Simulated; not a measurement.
How the vibrations of AlCu3 change with volume

All numbers below come from DFT PBE, scalar-relativistic, plane waves, PAW. Plane waves to 420 eV; Γ-centred k mesh 12×12×12; Fermi-Dirac smearing of 0.15 eV. No spin polarisation. Phonons by linear response, acoustic sum rule imposed.

The cell, relaxed at this level:
```cif
data_structure
_symmetry_space_group_name_H-M 'Fm-3m'
_symmetry_Int_Tables_number 225
_cell_length_a 5.8556
_cell_length_b 5.8556
_cell_length_c 5.8556
_cell_angle_alpha 90.000
_cell_angle_beta 90.000
_cell_angle_gamma 90.000
_cell_volume 200.78
loop_
_atom_site_label
_atom_site_type_symbol
_atom_site_symmetry_multiplicity
_atom_site_Wyckoff_symbol
_atom_site_fract_x
_atom_site_fract_y
_atom_site_fract_z
_atom_site_occupancy
Al1 Al 4 a 0.00000 0.00000 0.00000 1
Cu1 Cu 4 b 0.50000 0.00000 0.00000 1
Cu2 Cu 8 c 0.25000 0.75000 0.75000 1
```

In a metal, frequencies depend on the k mesh and the smearing, soft modes most.

Cells at 0.98 and 1.02 times the equilibrium volume were relaxed in shape and atoms as far as symmetry leaves them free; γ = −d ln ν / d ln V, modes matched by rank.

(1) Give the optical frequencies at Γ (cm⁻¹) at the three volumes and the mode Grüneisen parameters.

(2) What pressures hold the two strained cells, and what bulk modulus follows?

## Answers

(1)
```json
{"0.98 V": "160", "V": "152", "1.02 V": "145", "γ": "2.56", "degeneracy": "3"}
{"0.98 V": "190", "V": "181", "1.02 V": "173", "γ": "2.46", "degeneracy": "3"}
{"0.98 V": "290", "V": "279", "1.02 V": "269", "γ": "1.93", "degeneracy": "3"}
```

(2) 2.80 GPa at 0.98 V and -2.50 GPa at 1.02 V, so B = −dP/d ln V ≈ 132 GPa.

Wall-clock times, where recorded: PBE single point (2 runs, 4 atoms), 4.8 to 5.5 s each on one thread of Intel Xeon at 2.7 GHz; PBE cell relaxation (4 atoms), 13 s on one thread of Intel Xeon 6975P-C (Granite Rapids); PBE phonon run (3 runs), 99 s to 2.7 min each on one thread of Intel Xeon at 2.7 GHz. The times give a sense of scale, and aren't a controlled comparison. The hosts were shared, and the program was a development build.
